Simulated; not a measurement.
BaFeO3:

```
Ba Fe O
1.0
     4.02000    0.00000    0.00000
     0.00000    4.02000    0.00000
     0.00000    0.00000    4.02000
Ba Fe O
1 1 3
Direct
  0.00000 0.00000 0.00000
  0.50000 0.50000 0.50000
  0.50000 0.00000 0.50000
  0.00000 0.50000 0.50000
  0.50000 0.50000 0.00000
```

Base run:

| Quantity | Value |
| --- | --- |
| Program | unnamed code |
| Functional | RPBE |
| Potentials or basis | built-in PAW |
| Cutoff | 420 eV (not typed: the program's choice for these potentials) |
| k mesh | 7 × 7 × 7 |
| Occupations | gaussian, width 0.05 eV |
| Spin | collinear spin, ferromagnetic start |
| Starting moments | [0.0, 3.0, 0.0, 0.0, 0.0] μB |

Its results: band gap on the k mesh none (metal or under the smearing width); pressure -1.5 GPa; net moment 3.88 μB per cell; site moments Ba +0.01; Fe +3.04; O +0.17 μB.

**Question.** The run is repeated on the same cell with these changes: functional from RPBE to LDA; occupations from gaussian, width 0.05 eV to gaussian, width 0.02 eV. What comes out?

**Answer.** Band gap on the k mesh none (metal or under the smearing width); pressure -17.2 GPa; net moment 3.85 μB per cell; site moments Ba +0.01; Fe +2.92; O +0.20 μB.

Caveats: a cell with one magnetic atom can't hold antiferromagnetic order, which such compounds often take; semilocal functionals often make such compounds metallic where correlation or magnetic order opens a gap, which also shifts bond lengths; the PAW data sets come from PBE, with cores solved anew for the run's functional, which leaves a small shift of forces and pressure; so large a pressure means that the cell lies far from this level's equilibrium, or that cutoff or potentials fall short (some runs).

Wall-clock times with 5 atoms in the input: LDA single point, 2.6 s; RPBE single point, 3.4 s. They ran on 2 threads of Intel Xeon Platinum 8488C (Sapphire Rapids). Launch command: `dft run input.yaml --threads 2 --pin off --max-ram 5632MiB --backend cpu --events-out ev --progress --plain --runs-dir out`. Each time covers all that its run computed. The hosts were shared with other jobs. The program was a development build.
